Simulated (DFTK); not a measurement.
# TiSe2 (P-3m1) in DFTK: further runs, part 2 of 2

DFTK 0.8.2.

## (5) Single point, AM05, 20.80 Å³/atom (volume scaled by 0.96)

The COD entry that gives the cell may itself be a prediction, so a difference from it is no test against experiment.

Contents of run.jl:

```julia
using DFTK
using PseudoPotentialData
using Unitful, UnitfulAtomic
using LinearAlgebra, Printf
include("save.jl")
disable_threading()

# lattice vectors are the columns
lattice = austrip(1u"Å") * [         3.536         -1.768            0.0;
                      0.0   3.0622658278            0.0;
                      0.0            0.0          6.004]
symbols   = [:Se, :Se, :Ti]
positions = [[0.6666666667, 0.3333333333, 0.7448],
             [0.3333333333, 0.6666666667, 0.2552],
             [0.0, 0.0, 0.0]]
pseudopotentials = Dict(:Se => "Se.upf", :Ti => "Ti.upf")
elements = Dict(s => ElementPsp(s, pseudopotentials; rcut=10.0) for s in unique(symbols))
atoms    = [elements[s] for s in symbols]

build_model(lattice, positions; symmetries=true) =
    model_DFT(lattice, atoms, positions;
              functionals=[:gga_x_am05, :gga_c_am05],
              temperature=austrip(0.05u"eV"),
              smearing=Smearing.FermiDirac(),
              symmetries)
Ecut  = 30.0  # hartree
kgrid = [5, 5, 3]
tol   = 1e-6
to_GPa = ustrip(uconvert(u"GPa", 1u"hartree/bohr^3"))

results["points"] = []
for scale in [0.94, 0.96, 0.98, 1.0, 1.02, 1.04, 1.06]
    println("\n=== scale = ", scale)
    model = build_model(cbrt(scale) * lattice, positions)
    basis = PlaneWaveBasis(model; Ecut, kgrid)
    t0 = time()
    scfres = self_consistent_field(basis;
                                   tol,
                                   nbandsalg=AdaptiveBands(model; n_bands_converge=28))
    seconds = time() - t0
    @printf "SCF: %d iterations, %.1f s\n" scfres.n_iter seconds
    forces = compute_forces_cart(scfres)
    stress = compute_stresses_cart(scfres)
    @printf "V = %.5f Å^3  F = %.8f Ha  max force = %.5f eV/Å  p = %.4f GPa\n" ustrip(auconvert(u"Å^3", model.unit_cell_volume)) scfres.energies.total ustrip(auconvert(u"eV/Å", maximum(norm, forces))) (-tr(stress) / 3 * to_GPa)
    push!(results["points"], save_scf!(scfres; forces, stress, d=Dict{String,Any}("seconds" => seconds, "n_matvec" => get(scfres, :n_matvec, 0))))
end

# third-order Birch-Murnaghan fit in x = V^(-2/3)
V = [0.94, 0.96, 0.98, 1.0, 1.02, 1.04, 1.06] * abs(det(lattice))
E = [p["total"] for p in results["points"]]
x = V .^ (-2 / 3)
c = [x .^ 0 x x .^ 2 x .^ 3] \ E
Δ = c[3]^2 - 3c[2] * c[4]
if Δ > 0
    x0 = (-c[3] + sqrt(Δ)) / 3c[4]
    B0 = 4 / 9 * x0^(7 / 2) * (2c[3] + 6c[4] * x0)
    @printf "V0 = %.4f Å^3  B0 = %.2f GPa\n" ustrip(auconvert(u"Å^3", x0^(-3 / 2))) B0 * to_GPa
end
```

On the command line:

```console
> julia --threads=1 run.jl  # one pass of the loop, scale = 0.96; save.jl only writes the numbers to a file and isn't shown; printed stress counts tension as positive
```

The run converged. Its results:

```
Free energy            : -7829.1313 eV
Largest force          : 0.267 eV/Å
Band gap on the k mesh : none (metal or under the smearing width)
```

Caveat: the k mesh is coarse (spacing up to 0.42 Å⁻¹), so the values aren't converged; the cutoff is short for these potentials, so energies and forces aren't converged, fitted volumes are rough and the log's stress (off by 3 to 10 GPa or more in trials) isn't used; the potentials were made for another functional, which shifts forces and pressure; this functional lacks dispersion, which binds the layers, so the pressure and a relaxed spacing across them are unreliable.

## (6) Single point, AM05, 21.24 Å³/atom (volume scaled by 0.98)

run.jl is that of step 5.

Potentials or basis: SPMS 1.0 (PBE).

On the command line:

```console
> julia --threads=1 run.jl  # one pass of the loop, scale = 0.98; save.jl only writes the numbers to a file and isn't shown; printed stress counts tension as positive
```

It converged, with:

```
Free energy            : -7829.1327 eV
Largest force          : 0.050 eV/Å
Band gap on the k mesh : none (metal or under the smearing width)
```

Caveat: the k mesh is coarse (spacing up to 0.41 Å⁻¹), so the values aren't converged; the cutoff is short for these potentials, so energies and forces aren't converged, fitted volumes are rough and the log's stress (off by 3 to 10 GPa or more in trials) isn't used; the potentials were made for another functional, which shifts forces and pressure; this functional lacks dispersion, which binds the layers, so the pressure and a relaxed spacing across them are unreliable.

## (7) Single point, AM05, 21.67 Å³/atom

run.jl is that of step 6.

On the command line:

```console
> julia --threads=1 run.jl  # one pass of the loop, scale = 1.0; save.jl only writes the numbers to a file and isn't shown; printed stress counts tension as positive
```

Hardware: 1 thread of Intel Xeon Platinum 8488C (Sapphire Rapids), shared host.

The run converged. Its results:

| Quantity | Value |
| --- | --- |
| Free energy | -7829.1203 eV |
| Largest force | 0.152 eV/Å |
| Band gap on the k mesh | none (metal or under the smearing width) |

Caveat: the k mesh is coarse (spacing up to 0.41 Å⁻¹), so the values aren't converged; the cutoff is short for these potentials, so energies and forces aren't converged, fitted volumes are rough and the log's stress (off by 3 to 10 GPa or more in trials) isn't used; the potentials were made for another functional, which shifts forces and pressure; this functional lacks dispersion, which binds the layers, so the pressure and a relaxed spacing across them are unreliable.

## (8) Single point, AM05, 22.10 Å³/atom (volume scaled by 1.02)

run.jl is that of step 7.

On the command line:

```console
> julia --threads=1 run.jl  # one pass of the loop, scale = 1.02; save.jl only writes the numbers to a file and isn't shown; printed stress counts tension as positive
```

Results (log left out):

- Free energy: -7829.0955 eV
- Largest force: 0.341 eV/Å
- Band gap on the k mesh: none (metal or under the smearing width)

Caveat: the k mesh is coarse (spacing up to 0.41 Å⁻¹), so the values aren't converged; the cutoff is short for these potentials, so energies and forces aren't converged, fitted volumes are rough and the log's stress (off by 3 to 10 GPa or more in trials) isn't used; the potentials were made for another functional, which shifts forces and pressure; this functional lacks dispersion, which binds the layers, so the pressure and a relaxed spacing across them are unreliable.

## (9) Single point, AM05, 22.54 Å³/atom (volume scaled by 1.04)

run.jl is that of step 8.

Potentials or basis: SPMS 1.0 (PBE).

On the command line:

```console
> julia --threads=1 run.jl  # one pass of the loop, scale = 1.04; save.jl only writes the numbers to a file and isn't shown; printed stress counts tension as positive
```

The run converged. Its results:

```
Free energy            : -7829.0596 eV
Largest force          : 0.517 eV/Å
Band gap on the k mesh : none (metal or under the smearing width)
```

Caveat: the k mesh is coarse (spacing up to 0.41 Å⁻¹), so the values aren't converged; the cutoff is short for these potentials, so energies and forces aren't converged, fitted volumes are rough and the log's stress (off by 3 to 10 GPa or more in trials) isn't used; the potentials were made for another functional, which shifts forces and pressure; this functional lacks dispersion, which binds the layers, so the pressure and a relaxed spacing across them are unreliable.

## (10) Single point, AM05, 22.97 Å³/atom (volume scaled by 1.06)

run.jl is that of step 9.

On the command line:

```console
> julia --threads=1 run.jl  # one pass of the loop, scale = 1.06; save.jl only writes the numbers to a file and isn't shown; printed stress counts tension as positive
```

Hardware: 1 thread of Intel Xeon Platinum 8488C (Sapphire Rapids), shared host.

Results (log left out):

* Free energy: -7829.0135 eV
* Largest force: 0.681 eV/Å
* Band gap on the k mesh: none (metal or under the smearing width)

Caveat: the k mesh is coarse (spacing up to 0.40 Å⁻¹), so the values aren't converged; the cutoff is short for these potentials, so energies and forces aren't converged, fitted volumes are rough and the log's stress (off by 3 to 10 GPa or more in trials) isn't used; the potentials were made for another functional, which shifts forces and pressure; this functional lacks dispersion, which binds the layers, so the pressure and a relaxed spacing across them are unreliable.

## (11) Band structure, PBE

Contents of run.jl:

```julia
using DFTK
using PseudoPotentialData
using Unitful, UnitfulAtomic
using LinearAlgebra, Printf
include("save.jl")
disable_threading()

# lattice vectors are the columns
lattice = austrip(1u"Å") * [         3.536         -1.768            0.0;
                      0.0   3.0622658278            0.0;
                      0.0            0.0          6.004]
symbols   = [:Se, :Se, :Ti]
positions = [[0.6666666667, 0.3333333333, 0.7448],
             [0.3333333333, 0.6666666667, 0.2552],
             [0.0, 0.0, 0.0]]
pseudopotentials = Dict(:Se => "Se.upf", :Ti => "Ti.upf")
elements = Dict(s => ElementPsp(s, pseudopotentials; rcut=10.0) for s in unique(symbols))
atoms    = [elements[s] for s in symbols]

build_model(lattice, positions; symmetries=true) =
    model_DFT(lattice, atoms, positions;
              functionals=PBE(),
              temperature=austrip(0.05u"eV"),
              smearing=Smearing.FermiDirac(),
              symmetries)
Ecut  = 30.0  # hartree
kgrid = [7, 7, 4]
tol   = 1e-6
to_GPa = ustrip(uconvert(u"GPa", 1u"hartree/bohr^3"))

model = build_model(lattice, positions)
basis = PlaneWaveBasis(model; Ecut, kgrid)
display(basis)
scfres = self_consistent_field(basis;
                               tol,
                               nbandsalg=AdaptiveBands(model; n_bands_converge=28))
display(scfres.energies)
@printf "Fermi level: %.6f eV\n" ustrip(auconvert(u"eV", something(scfres.εF, NaN)))
forces = compute_forces_cart(scfres)
println("Forces (eV/Å)")
for (s, f) in zip(symbols, forces)
    @printf "%-3s %12.6f %12.6f %12.6f\n" s ustrip.(auconvert.(u"eV/Å", f))...
end
stress = compute_stresses_cart(scfres)
println("Stress (GPa)")
display(round.(stress * to_GPa; digits=4))
println("Levels at the first k-point (eV): ", round.(ustrip.(auconvert.(u"eV", scfres.eigenvalues[1][1:scfres.n_bands_converge])); digits=4))
save_scf!(scfres; forces, stress)

points = Dict("G" => [0.0, 0.0, 0.0], "A" => [0.0, 0.0, 0.5], "H" => [0.3333333333, 0.3333333333, 0.5], "K" => [0.3333333333, 0.3333333333, 0.0], "L" => [0.5, 0.0, 0.5], "M" => [0.5, 0.0, 0.0])
segments = [("G", "M", 6), ("M", "K", 4), ("K", "G", 7), ("G", "A", 3), ("A", "L", 6), ("L", "H", 4), ("H", "A", 7), ("L", "M", 3), ("K", "H", 3)]
kcoords = vcat([[points[a] + t * (points[b] - points[a]) for t in range(0, 1, n)] for (a, b, n) in segments]...)
bands = compute_bands(scfres, ExplicitKpoints(kcoords); n_bands=30, tol=1e-5)
for (k, ε) in zip(bands.basis.kpoints, bands.eigenvalues)
    @printf "%d %8.4f %8.4f %8.4f " k.spin k.coordinate...
    println(join([@sprintf("%9.4f", e) for e in ustrip.(auconvert.(u"eV", ε .- scfres.εF))]))
end
results["band_energies"] = rows(bands.eigenvalues); results["band_kpoints"] = rows(kcoords)
```

On the command line:

```console
> julia --threads=1 run.jl  # save.jl only writes the numbers to a file and isn't shown; printed stress counts tension as positive
```

Results (log left out):

```
Free energy            : -7848.1234 eV
Largest force          : 0.088 eV/Å
Band gap on the k mesh : none (metal or under the smearing width)
```

Forces in eV/Å, atoms in the order of the input:
```
Se   0.000  0.000 -0.088
Se   0.000  0.000  0.088
Ti   0.000  0.000  0.000
```

Levels at the corners of the path, in eV from the Fermi level:
```tsv
point	band 20	band 21	band 22	band 23	band 24	band 25
Γ	0.16	0.44	0.44	0.45	0.45	0.64
M	-2.72	-2.30	-1.41	0.09	1.34	1.73
K	-2.59	-2.59	-2.41	1.09	1.62	1.62
Γ	0.16	0.44	0.44	0.45	0.45	0.64
A	-2.28	0.23	0.23	0.44	0.44	1.21
L	-2.52	-1.23	-1.02	-0.17	1.34	1.70
H	-3.15	-2.09	-2.09	1.10	1.25	1.25
A	-2.28	0.23	0.23	0.44	0.44	1.21
L	-2.52	-1.23	-1.02	-0.17	1.34	1.70
M	-2.72	-2.30	-1.41	0.09	1.34	1.73
K	-2.59	-2.59	-2.41	1.09	1.62	1.62
H	-3.15	-2.09	-2.09	1.10	1.25	1.25
```

Caveat: the cutoff is short for these potentials, so energies and forces aren't converged, fitted volumes are rough and the log's stress (off by 3 to 10 GPa or more in trials) isn't used; this functional lacks dispersion, which binds the layers, so the pressure and a relaxed spacing across them are unreliable.

## (12) The runs side by side

| task | level | potentials or basis | k mesh | cutoff (eV) | valence electrons | mesh quality | gap on the mesh (eV) | largest force (eV/Å) |
| --- | --- | --- | --- | --- | --- | --- | --- | --- |
| band structure | PBEsol | SG15 1.2 (PBE) | 7 × 7 × 4 | 952 | Se 6, Ti 12 | not flagged | none | 0.03 |
| equation of state | AM05 | SPMS 1.0 (PBE) | 5 × 5 × 3 | 816 | Se 16, Ti 12 | coarse | - | - |
| band structure | PBE | SPMS 1.0 (PBE) | 7 × 7 × 4 | 816 | Se 16, Ti 12 | not flagged | none | 0.09 |

Alike in all rows: no spin polarisation; cell as given; smearing fermi-dirac 0.05 eV.

Caveats: some runs use coarse meshes; this functional lacks dispersion, which binds the layers, so the pressure and a relaxed spacing across them are unreliable; the potentials were made for another functional, which shifts forces and pressure (some runs); the cell was scaled at fixed shape and fractional positions, which overstates the stiffness of a crystal with free parameters, most of all of layers and chains (some runs).

Absolute energies hang on the potentials; compare differences alone.
